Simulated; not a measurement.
HgF, one cell by several methods

```
CELL_PARAMETERS angstrom
-1.83000 1.83000 5.39550
1.83000 -1.83000 5.39550
1.83000 1.83000 -5.39550
ATOMIC_POSITIONS crystal
Hg 0.11100 0.11100 0.00000
Hg 0.88900 0.88900 0.00000
F 0.32300 0.32300 0.00000
F 0.67700 0.67700 0.00000
```

Atom numbers follow the list: Hg1, Hg2, F3, F4.

The geometry is COD entry 9008977, unchecked; take it as a test cell. The listed cell was then made from it by scaling, straining or moving an atom.

Spin–orbit coupling is left out, though it moves levels of the heavy atoms by tenths of an eV or more.

Levels of theory: DFT, PBEsol, PAW with the program's default frozen-core files, scalar-relativistic; DFT, PBEsol, all-electron PAW with datasets made for the crystal, scalar-relativistic; DFT, PBEsol, all-electron LAPW, scalar-relativistic.

For PAW: a Γ-centred 10×10×10 k mesh, Fermi–Dirac smearing of 0.02 eV, cutoff 420 eV, no spin polarisation; the PAW files were made with PBE, and the program remakes their frozen cores for this functional. The crystal-made all-electron datasets (AE datasets) take a cutoff of 360 eV at this cell. LAPW targets a basis error of 1 meV/atom. The runs share mesh, smearing and spin set-up. Plane-wave (PAW) pressures include the program's estimate of the Pulay term.

Stress and pressure are positive in compression.

```
              quantity     PAW  AE datasets    LAPW
        pressure (GPa)    0.81         0.81    0.81
       stress xx (GPa)   -1.08        -1.09   -1.09
       stress zz (GPa)    4.58         4.61    4.61
force on Hg1, z (eV/Å)   2.871        2.880   2.879
 force on F3, z (eV/Å)  -0.771       -0.769  -0.769
         band gap (eV)   1.454        1.456   1.456
```

Time and hardware: 3 timed runs behind this (inputs of 4 atoms) needed 22 s to 4.8 min of wall time each, on one thread of Arm Neoverse V1. Launch command: `dft run input.yaml --threads 1 --pin off --max-ram 4096MiB --backend cpu --events-out ev --progress --plain --runs-dir out`. The hosts were shared with other jobs. The program was a development build.
